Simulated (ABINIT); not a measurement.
# ZrN (Fm-3m) in ABINIT: settings compared

Aim: see how the results for ZrN move with the level of theory and the settings. Levels: SOGGA, PBEsol, RPBE, PW91, revPBE+D3(BJ). Tasks: band structure, equation of state.

All numbers are computed with ABINIT 10.8.3 (patched build); they aren't measurements. Logs are shortened: lines on timing, memory, paths and dates and some standing lists are left out, and cuts for length are marked. The log counts tension as positive stress, the text compression.

### 1 Starting point

The structure is cubic, space group Fm-3m (No. 225). Conventional cell: a = 4.600 Å, b = 4.600 Å, c = 4.600 Å, α = 90.00°, β = 90.00°, γ = 90.00°. Zr (site symmetry m-3m) has 6 N at 2.30 Å as nearest neighbours. N (site symmetry m-3m) has 6 Zr at 2.30 Å as nearest neighbours.

### 2 Band structure, SOGGA

run.abi

```
ndtset 2

pp_dirpath "./"
pseudos "Zr.GGA_PBE-JTH.xml, N.GGA_PBE-JTH.xml"

acell 6.1466955236 6.1466955236 6.1466955236
rprim
     0.0000000000     0.7071067812     0.7071067812
     0.7071067812     0.0000000000     0.7071067812
     0.7071067812     0.7071067812     0.0000000000
ntypat 2
znucl 40 7
natom 2
typat 1 2
xred
     0.5000000000     0.5000000000     0.5000000000
     0.0000000000     0.0000000000     0.0000000000

ecut 26.0
pawecutdg 48.0

ixc -150130

occopt 3
tsmear 0.00183747

nstep 100

iomode 3
prtwf 0
prteig 0
prtebands 0
prtden1 1

kptopt1 1
ngkpt1 10 10 10
nshiftk1 1
shiftk1 0.0 0.0 0.0
nband1 13
tolvrs1 1.0e-9

iscf2 -2
getden2 1
nband2 19
nbdbuf2 4
tolwfr2 1.0e-11
kptopt2 -9
ndivsm2 8
prteig2 1
prtvol2 -3
kptbounds2
     0.0000000000     0.0000000000     0.0000000000
     0.5000000000     0.0000000000     0.5000000000
     0.5000000000     0.2500000000     0.7500000000
     0.3750000000     0.3750000000     0.7500000000
     0.0000000000     0.0000000000     0.0000000000
     0.5000000000     0.5000000000     0.5000000000
     0.6250000000     0.2500000000     0.6250000000
     0.5000000000     0.2500000000     0.7500000000
     0.5000000000     0.5000000000     0.5000000000
     0.3750000000     0.3750000000     0.7500000000
```

Potentials or basis: JTH PAW PBE v2.0.

On the command line:

```sh
$ abinit run.abi > log 2>&1
```

run.abo:

```text
.Version 10.8.3 of ABINIT
 DATASET    1 : space group Fm -3 m (#225); Bravais cF (face-center cubic)
================================================================================
 Values of the parameters that define the memory need for DATASET  1.
     intxc =       0    ionmov =       0      iscf =      17    lmnmax =      18
     lnmax =       6     mgfft =      30  mpssoang =       3    mqgrid =    3001
     natom =       2  nloc_mem =       2    nspden =       1   nspinor =       1
    nsppol =       1      nsym =      48    n1xccc =       1    ntypat =       2
    occopt =       3   xclevel =       2
       mpw =        1055          nfft =       27000          nkpt =          47
 PAW method is used; the additional fine FFT grid is defined by:
   mgfftf=        40    nfftf =     64000
================================================================================
================================================================================

 DATASET    2 : space group Fm -3 m (#225); Bravais cF (face-center cubic)
================================================================================
 Values of the parameters that define the memory need for DATASET  2.
     intxc =       0    ionmov =       0      iscf =      -2    lmnmax =      18
     lnmax =       6     mgfft =      30  mpssoang =       3    mqgrid =    3001
     natom =       2  nloc_mem =       2    nspden =       1   nspinor =       1
    nsppol =       1      nsym =      48    n1xccc =       1    ntypat =       2
    occopt =       3   xclevel =       2
       mpw =        1054          nfft =       27000          nkpt =         139
 PAW method is used; the additional fine FFT grid is defined by:
   mgfftf=        40    nfftf =     64000
================================================================================
================================================================================

--------------------------------------------------------------------------------
------------- Echo of variables that govern the present computation ------------
--------------------------------------------------------------------------------
 -outvars: echo values of preprocessed input variables --------
            acell      6.1466955236E+00  6.1466955236E+00  6.1466955236E+00 Bohr
              amu      9.12240000E+01  1.40067400E+01
             ecut      2.60000000E+01 Hartree
           getden1          0
           getden2          1
             iscf1         17
             iscf2         -2
              ixc     -150130
           jdtset        1    2
           kptopt1          1
           kptopt2         -9
         kptrlatt       10    0    0      0   10    0      0    0   10
          kptrlen1     6.14669552E+01
          kptrlen2     3.00000000E+01
            natom           2
            nband1         13
            nband2         19
           nbdbuf1          0
           nbdbuf2          4
           ndtset           2
           ndivsm1          0
           ndivsm2          8
            ngfft          30      30      30
          ngfftdg          40      40      40
             nkpt1         47
             nkpt2        139
            nstep         100
             nsym          48
           ntypat           2
           occopt           3
        pawecutdg      4.80000000E+01 Hartree
         pawxcdev           0
        prtebands           0
           prteig1          0
           prteig2          1
           prtvol1          0
           prtvol2         -3
            prtwf           0
            rprim      0.0000000000E+00  7.0710678120E-01  7.0710678120E-01
                       7.0710678120E-01  0.0000000000E+00  7.0710678120E-01
                       7.0710678120E-01  7.0710678120E-01  0.0000000000E+00
           shiftk1     0.00000000E+00  0.00000000E+00  0.00000000E+00
           shiftk2     5.00000000E-01  5.00000000E-01  5.00000000E-01
          spgroup         225
           tolvrs1     1.00000000E-09
           tolvrs2     0.00000000E+00
           tolwfr1     0.00000000E+00
           tolwfr2     1.00000000E-11
           tsmear      1.83747000E-03 Hartree
            typat      1  2
           useylm           1
           xangst      2.2999999985E+00  2.2999999985E+00  2.2999999985E+00
                       0.0000000000E+00  0.0000000000E+00  0.0000000000E+00
[... 237 lines left out ...]
         ecut(hartree)=     48.000   => boxcut(ratio)=   2.08657
--------------------------------------------------------------------------------

================================================================================
 Non-SCF case, kpt    1 (  0.00000  0.00000  0.00000), residuals and eigenvalues=
  4.52E-12  6.80E-12  2.80E-12  5.15E-12  5.19E-12  4.98E-12  6.81E-12  5.17E-12
  3.31E-12  1.21E-12  8.11E-12  4.84E-12  7.96E-12  1.79E-12  3.39E-12  6.47E-07
  7.24E-05  1.44E-04  9.57E-06
 -1.2968E+00 -4.7614E-01 -4.7614E-01 -4.7614E-01 -7.5953E-02  4.2290E-01
  4.2290E-01  4.2290E-01  5.0396E-01  5.0396E-01  5.0396E-01  5.7644E-01
  5.7644E-01  6.1745E-01  8.4815E-01  1.3380E+00  1.3381E+00  1.3381E+00
  1.4159E+00
 Non-SCF case, kpt    2 (  0.02174  0.00000  0.02174), residuals and eigenvalues=
  7.07E-12  8.73E-12  4.14E-12  6.85E-12  4.81E-12  6.38E-12  4.80E-12  3.96E-12
  9.07E-12  3.14E-12  4.60E-12  9.10E-12  1.98E-12  5.58E-12  1.05E-12  1.27E-06
[... 1087 lines left out ...]
  9.49E-12  8.77E-12  1.88E-12  1.58E-12  7.79E-12  4.82E-12  4.06E-12  3.88E-12
  4.32E-11  2.49E-08  3.59E-07
 -1.2903E+00 -5.0395E-01 -4.9968E-01 -4.8534E-01 -3.2178E-02  3.1075E-01
  3.4338E-01  3.5207E-01  5.0171E-01  6.3964E-01  6.5065E-01  7.0769E-01
  7.3861E-01  8.9662E-01  9.0906E-01  9.7903E-01  1.0918E+00  1.1796E+00
  1.2194E+00
 Non-SCF case, kpt  139 (  0.37500  0.37500  0.75000), residuals and eigenvalues=
  4.53E-12  2.24E-12  4.59E-12  5.44E-12  3.55E-12  4.22E-12  6.46E-12  9.84E-12
  5.87E-12  3.34E-12  3.54E-12  1.00E-11  8.23E-12  3.80E-12  8.51E-12  7.57E-12
  1.41E-10  5.32E-10  1.16E-08
 -1.2902E+00 -5.0415E-01 -4.9929E-01 -4.8580E-01 -3.4708E-02  3.1675E-01
  3.4430E-01  3.5645E-01  4.9229E-01  6.4426E-01  6.5481E-01  7.0794E-01
  7.2960E-01  8.9677E-01  9.0075E-01  9.8925E-01  1.0951E+00  1.1762E+00
  1.2163E+00

--- !ResultsGS
iteration_state: {dtset: 2, }
comment   : Summary of ground state results
lattice_vectors:
- [  0.0000000,   4.3463701,   4.3463701, ]
- [  4.3463701,   0.0000000,   4.3463701, ]
- [  4.3463701,   4.3463701,   0.0000000, ]
lattice_lengths: [   6.14670,    6.14670,    6.14670, ]
lattice_angles: [ 60.000,  60.000,  60.000, ] # degrees, (23, 13, 12)
lattice_volume:   1.6421397E+02
convergence: {deltae:  0.000E+00, res2:  0.000E+00, residm:  1.000E-11, diffor:  0.000E+00, }
etotal    :  -5.75692408E+01
entropy   :   0.00000000E+00
fermie    :   5.19835872E-01
cartesian_stress_tensor: null
pressure_GPa: null
xred      :
- [  5.0000E-01,   5.0000E-01,   5.0000E-01, Zr]
- [  0.0000E+00,   0.0000E+00,   0.0000E+00,  N]
cartesian_forces: null
force_length_stats: {min: null, max: null, mean: null, }
...

 Integrated electronic density in atomic spheres:
 ------------------------------------------------
 Atom  Sphere_radius  Integrated_density
    1        2.22030          9.05954543
    2        1.20497          2.54309435

================================================================================

 ----iterations are completed or convergence reached----

 Mean square residual over all n,k,spin=   45.370E-13; max=  99.998E-13
 reduced coordinates (array xred) for    2 atoms
       0.500000000000      0.500000000000      0.500000000000
       0.000000000000      0.000000000000      0.000000000000

 cartesian coordinates (angstrom) at end:
    1      2.29999999847668     2.29999999847668     2.29999999847668
    2      0.00000000000000     0.00000000000000     0.00000000000000
 length scales=  6.146695523600  6.146695523600  6.146695523600 bohr
              =  3.252691191242  3.252691191242  3.252691191242 angstroms
 Eigenvalues (hartree) for nkpt= 139  k points:
 kpt#   1, nband= 19, wtk=  1.00000, kpt=  0.0000  0.0000  0.0000 (reduced coord)
  -1.29685   -0.47614   -0.47614   -0.47614   -0.07595    0.42290    0.42290    0.42290
   0.50396    0.50396    0.50396    0.57644    0.57644    0.61745    0.84815    1.33805
   1.33810    1.33812    1.41590
 kpt#   2, nband= 19, wtk=  1.00000, kpt=  0.0217  0.0000  0.0217 (reduced coord)
  -1.29682   -0.47635   -0.47620   -0.47620   -0.07547    0.41929    0.42208    0.42208
   0.50310    0.50559    0.50559    0.57670    0.57970    0.61901    0.84978    1.33079
   1.33080    1.33831    1.41372
 kpt#   3, nband= 19, wtk=  1.00000, kpt=  0.0435  0.0000  0.0435 (reduced coord)
  -1.29673   -0.47699   -0.47638   -0.47638   -0.07405    0.40956    0.41980    0.41980
   0.50057    0.51029    0.51029    0.57745    0.58763    0.62439    0.85461    1.31351
   1.31351    1.33908    1.41004
 kpt#   4, nband= 19, wtk=  1.00000, kpt=  0.0652  0.0000  0.0652 (reduced coord)
  -1.29657   -0.47803   -0.47669   -0.47669   -0.07177    0.39602    0.41657    0.41657
   0.49653    0.51751    0.51751    0.57871    0.59619    0.63531    0.86246    1.29187
   1.29187    1.34036    1.38693
 kpt#   5, nband= 19, wtk=  1.00000, kpt=  0.0870  0.0000  0.0870 (reduced coord)
[... 525 lines left out ...]
   0.52201    0.63096    0.64327    0.71222    0.75517    0.88112    0.92159    0.97506
   1.06846    1.20885    1.22892
 kpt# 137, nband= 19, wtk=  1.00000, kpt=  0.3929  0.3929  0.7143 (reduced coord)
  -1.29039   -0.50501   -0.49859   -0.48482   -0.02925    0.30411    0.34178    0.34762
   0.51165    0.63513    0.64675    0.70913    0.74715    0.89135    0.91633    0.97418
   1.08187    1.19155    1.22343
 kpt# 138, nband= 19, wtk=  1.00000, kpt=  0.3839  0.3839  0.7321 (reduced coord)
  -1.29030   -0.50395   -0.49968   -0.48534   -0.03218    0.31075    0.34338    0.35207
   0.50171    0.63964    0.65065    0.70769    0.73861    0.89662    0.90906    0.97903
   1.09178    1.17960    1.21935
 kpt# 139, nband= 19, wtk=  1.00000, kpt=  0.3750  0.3750  0.7500 (reduced coord)
  -1.29025   -0.50415   -0.49929   -0.48580   -0.03471    0.31675    0.34430    0.35645
   0.49229    0.64426    0.65481    0.70794    0.72960    0.89677    0.90075    0.98925
   1.09511    1.17625    1.21631

== END DATASET(S) ==============================================================
================================================================================

 -outvars: echo values of variables after computation  --------
            acell      6.1466955236E+00  6.1466955236E+00  6.1466955236E+00 Bohr
           etotal1    -5.7569240786E+01
            fcart1    -0.0000000000E+00 -0.0000000000E+00 -0.0000000000E+00
                      -0.0000000000E+00 -0.0000000000E+00 -0.0000000000E+00
            rprim      0.0000000000E+00  7.0710678120E-01  7.0710678120E-01
                       7.0710678120E-01  0.0000000000E+00  7.0710678120E-01
                       7.0710678120E-01  7.0710678120E-01  0.0000000000E+00
           strten1     3.3339382631E-04  3.3339382631E-04  3.3339382631E-04
                       0.0000000000E+00  0.0000000000E+00  0.0000000000E+00
           xangst      2.2999999985E+00  2.2999999985E+00  2.2999999985E+00
                       0.0000000000E+00  0.0000000000E+00  0.0000000000E+00
             xred      5.0000000000E-01  5.0000000000E-01  5.0000000000E-01
                       0.0000000000E+00  0.0000000000E+00  0.0000000000E+00
 Calculation completed.
```

Wall time 72 s (1 thread of Arm Neoverse V1, shared host); peak memory 0.14 GiB.

What came out:

```yaml
Free_energy: -1566.5388 eV
Pressure: -9.8 GPa
Band_gap_on_the_k_mesh: none (metal or under the smearing width)
Valence_electrons_inside_the_program's_atomic_spheres: Zr 9.06; N 2.54
```

Levels at the corners of the path, in eV from the Fermi level:
| point | band 6 | band 7 | band 8 | band 9 | band 10 | band 11 |
| --- | --- | --- | --- | --- | --- | --- |
| Γ | -2.64 | -2.64 | -2.64 | -0.43 | -0.43 | -0.43 |
| X | -4.61 | -3.54 | -3.16 | -3.16 | 3.34 | 4.55 |
| W | -5.43 | -4.78 | -4.78 | 0.99 | 0.99 | 4.56 |
| K | -5.53 | -4.78 | -4.45 | -0.75 | 3.39 | 3.67 |
| Γ | -2.64 | -2.64 | -2.64 | -0.43 | -0.43 | -0.43 |
| L | -7.70 | -5.67 | -5.67 | 3.00 | 3.08 | 3.08 |
| U | -5.53 | -4.78 | -4.45 | -0.75 | 3.39 | 3.67 |
| W | -5.43 | -4.78 | -4.78 | 0.99 | 0.99 | 4.56 |
| L | -7.70 | -5.67 | -5.67 | 3.00 | 3.08 | 3.08 |
| K | -5.53 | -4.78 | -4.45 | -0.75 | 3.39 | 3.67 |

Caveat: the PAW data sets were made with another functional, which shifts forces and pressure a little.

### 3 Band structure, PBEsol, spin-orbit coupling, no magnetisation

run.abi

```
# Datasets: ground state, then fixed potential
ndtset 2

# Pseudopotentials
pp_dirpath "./"
pseudos "Zr.GGA_PBE-JTH.xml, N.GGA_PBE-JTH.xml"

# Structure
acell 3*1.0 Angstrom
rprim
     0.0000000000     2.3000000000     2.3000000000
     2.3000000000     0.0000000000     2.3000000000
     2.3000000000     2.3000000000     0.0000000000
ntypat 2
znucl 40 7
natom 2
typat 1 2
xcart
     2.3000000000     2.3000000000     2.3000000000
     0.0000000000     0.0000000000     0.0000000000 Angstrom

# Plane-wave basis
ecut 26.0
pawecutdg 48.0

# Exchange and correlation
ixc -116133

# Bands and occupations
occopt 3
tsmear 0.05 eV

# Spin
nspinor 2
nspden 1
pawspnorb 1

# SCF cycle
nstep 100

# Output
iomode 3
prtwf 0
prteig 0
prtebands 0
prtden1 1

# Dataset 1
kptopt1 4
ngkpt1 10 10 10
nshiftk1 1
shiftk1 0.0 0.0 0.0
nband1 26
tolvrs1 1.0e-9

# Dataset 2: bands along G-X-W-K-G-L-U-W-L-K
iscf2 -2
getden2 1
nband2 38
nbdbuf2 8
tolwfr2 1.0e-11
kptopt2 -9
ndivsm2 6
prteig2 1
kptbounds2
     0.0000000000     0.0000000000     0.0000000000
     0.5000000000     0.0000000000     0.5000000000
     0.5000000000     0.2500000000     0.7500000000
     0.3750000000     0.3750000000     0.7500000000
     0.0000000000     0.0000000000     0.0000000000
     0.5000000000     0.5000000000     0.5000000000
     0.6250000000     0.2500000000     0.6250000000
     0.5000000000     0.2500000000     0.7500000000
     0.5000000000     0.5000000000     0.5000000000
     0.3750000000     0.3750000000     0.7500000000
```

Potentials or basis: JTH PAW PBE v2.0.

On the command line:

```sh
$ abinit run.abi > log 2>&1
```

Run time: 4.3 min. Hardware: 1 thread of Arm Neoverse V1, shared host; peak memory 0.22 GiB.

Results (log left out):

| Property | Result |
| --- | --- |
| Free energy | -1568.4302 eV |
| Pressure | -8.1 GPa |
| Band gap on the k mesh | none (metal or under the smearing width) |
| Valence electrons inside the program's atomic spheres | Zr 9.07; N 2.55 |

Levels at the corners of the path, in eV from the Fermi level:
```tsv
point	band 13	band 14	band 15	band 16	band 17	band 18	band 19	band 20
Γ	-2.63	-2.63	-2.63	-2.63	-0.46	-0.46	-0.46	-0.46
X	-3.50	-3.50	-3.22	-3.22	-3.11	-3.11	3.30	3.30
W	-4.84	-4.84	-4.68	-4.68	0.97	0.97	1.00	1.00
K	-4.76	-4.76	-4.45	-4.45	-0.74	-0.74	3.35	3.35
Γ	-2.63	-2.63	-2.63	-2.63	-0.46	-0.46	-0.46	-0.46
L	-5.68	-5.68	-5.67	-5.67	2.95	2.95	3.02	3.02
U	-4.76	-4.76	-4.45	-4.45	-0.74	-0.74	3.35	3.35
W	-4.84	-4.84	-4.68	-4.68	0.97	0.97	1.00	1.00
L	-5.68	-5.68	-5.67	-5.67	2.95	2.95	3.02	3.02
K	-4.76	-4.76	-4.45	-4.45	-0.74	-0.74	3.35	3.35
```

Caveat: the PAW data sets were made with another functional, which shifts forces and pressure a little.

### 4 Band structure, RPBE, spin-orbit coupling, no magnetisation

run.abi, as its differences from that of step 3:

```diff
@@ -8,7 +8,7 @@
 # Structure
-acell 3*1.0 Angstrom
+acell 3.2526911935 3.2526911935 3.2526911935 Angstrom
 rprim
-     0.0000000000     2.3000000000     2.3000000000
-     2.3000000000     0.0000000000     2.3000000000
-     2.3000000000     2.3000000000     0.0000000000
+     0.0000000000     0.7071067812     0.7071067812
+     0.7071067812     0.0000000000     0.7071067812
+     0.7071067812     0.7071067812     0.0000000000
 ntypat 2
@@ -17,5 +17,5 @@
 typat 1 2
-xcart
-     2.3000000000     2.3000000000     2.3000000000
-     0.0000000000     0.0000000000     0.0000000000 Angstrom
+xred
+     0.5000000000     0.5000000000     0.5000000000
+     0.0000000000     0.0000000000     0.0000000000
 
@@ -26,3 +26,3 @@
 # Exchange and correlation
-ixc -116133
+ixc 15
 
@@ -45,3 +45,7 @@
 prtebands 0
+enunit 1
 prtden1 1
+prtvha1 1
+prtvclmb1 1
+prtpot1 1
```

On the command line:

```sh
$ abinit run.abi > log 2>&1
```

Run time: 4.2 min. Hardware: 1 thread of Arm Neoverse V1, shared host; peak memory 0.22 GiB.

It converged, with:

- Free energy: -1566.8860 eV
- Pressure: 2.7 GPa
- Band gap on the k mesh: none (metal or under the smearing width)
- Valence electrons inside the program's atomic spheres: Zr 9.07; N 2.57

Levels at the corners of the path, in eV from the Fermi level:
```
point  band 12  band 13  band 14  band 15  band 16  band 17  band 18  band 19  band 20  band 21
    Γ    -2.74    -2.68    -2.68    -2.68    -2.68    -0.45    -0.45    -0.45    -0.45    -0.38
    X    -4.63    -3.47    -3.47    -3.26    -3.26    -3.16    -3.16     3.27     3.27     4.36
    W    -5.44    -4.86    -4.86    -4.71    -4.71     0.95     0.95     0.99     0.99     4.37
    K    -5.52    -4.79    -4.79    -4.48    -4.48    -0.74    -0.74     3.32     3.32     3.58
    Γ    -2.74    -2.68    -2.68    -2.68    -2.68    -0.45    -0.45    -0.45    -0.45    -0.38
    L    -7.65    -5.69    -5.69    -5.68    -5.68     2.92     2.92     2.98     2.98     3.04
    U    -5.52    -4.79    -4.79    -4.48    -4.48    -0.74    -0.74     3.32     3.32     3.58
    W    -5.44    -4.86    -4.86    -4.71    -4.71     0.95     0.95     0.99     0.99     4.37
    L    -7.65    -5.69    -5.69    -5.68    -5.68     2.92     2.92     2.98     2.98     3.04
    K    -5.52    -4.79    -4.79    -4.48    -4.48    -0.74    -0.74     3.32     3.32     3.58
```

Caveat: the PAW data sets were made with another functional, which shifts forces and pressure a little.

[end of part 1 of 2]
